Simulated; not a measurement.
# HF: how the plane-wave cutoff moves the results

All numbers below come from DFT PBEsol, scalar-relativistic, plane waves, PAW.

```
CELL_PARAMETERS angstrom
1.65514 -2.21381 0.00714
1.69191 2.24130 -0.02371
-0.02572 -0.03580 5.09167
ATOMIC_POSITIONS crystal
H 0.53138 0.37496 0.40857
H 0.44506 0.53124 0.94778
F 0.65487 0.17979 0.40056
F 0.19822 0.69322 0.90747
```

| Quantity | Value |
| --- | --- |
| Γ-centred k-mesh | 8×8×6 |
| occupation rule | Gaussian smearing, 0.02 eV |
| spin treatment | unpolarised |
| valence charge of the PAW sets | H 1, F 7 |

The atoms are held and the plane-wave cutoff is swept. Energies are extrapolated to zero smearing and count from the reference run, 600 eV. The cell was strained and its atoms displaced at random, so that forces don't vanish. Pressure is positive in compression and holds a correction for the finite cutoff (Pulay stress).

```tsv
cutoff (eV)	ΔE (meV/atom)	P (GPa)	largest change of a force component (eV/Å)	gap on mesh (eV)	plane waves at Γ
200	5358	28.13	2.917	6.858	239
250	1457	26.61	0.657	7.317	349
300	346	27.16	0.151	7.302	445
350	70.9	27.50	0.159	7.287	569
420	9.15	27.49	0.133	7.285	761
600	0.00	27.32	0.000	7.285	1271
```

Cost: 6 timed runs behind this (PBEsol single point; inputs of 4 atoms) took 2 to 6.7 s of wall time each (median 3 s), on 2 threads (processor not recorded). The program was a development build.
